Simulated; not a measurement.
## GaAs: how strain makes field gradients

```
CELL_PARAMETERS angstrom
0.00000 2.82685 2.82685
2.82685 0.00000 2.82685
2.82685 2.82685 0.00000
ATOMIC_POSITIONS crystal
Ga 0.00000 0.00000 0.00000
As 0.75000 0.75000 0.75000
```

Atom numbers follow the list: Ga1, As2.

The cell is COD entry 9008845, as deposited and not checked against the literature; nothing was relaxed.

These are results of an electronic-structure code, DFT, LDA, all-electron PAW with datasets made for the crystal, scalar-relativistic, not measurements.

The runs use a Γ-centred 11×11×11 k mesh, Fermi–Dirac smearing of 0.05 eV, cutoff 220 eV (chosen by the program for this cell), no spin polarisation.

The strain is applied along the Cartesian axes of the cell as listed (γ is the engineering shear, twice εxy = εyz = εzx). Fractional coordinates are held (clamped ions).

The columns are Cartesian components of the electric field gradient at the nuclei, in 10²¹ V/m².

Only quantities that a quadratic follows smoothly over the whole series are listed; rougher ones are left out.

```
      γ  Vxy at Ga1  Vxy at As2
-0.0300       -1.27       -1.29
-0.0200       -0.85       -0.85
-0.0100       -0.43       -0.43
 0.0000        0.00        0.00
 0.0200        0.85        0.84
 0.0300        1.28        1.26
```

**Question.** Fit the series and give the gradient–strain slopes.

**Answer.** Least-squares fits y = p0 + p1 x + p2 x² to the rows give Vxy at Ga1: p1 = 42.5, p2 = 8.5; Vxy at As2: p1 = 42.4, p2 = -15. The slopes p1 are in 10²¹ V/m² per unit strain, for clamped ions.

**Question.** One run, at γ = 0.0100, is withheld. Predict its row.

**Answer.** The fits give 0.42, 0.42; the run gave 0.43, 0.42.

Timing: 7 timed runs behind this (inputs of 2 atoms) took 13 to 14 s of wall time each (median 13 s), on one thread of Arm Neoverse V2 or Intel Xeon 6975P-C (Granite Rapids). Launch command: `dft run input.yaml --threads 1 --pin off --max-ram 3072MiB --backend cpu --events-out ev --progress --plain --runs-dir out`. The hosts were shared, and the program was a development build.
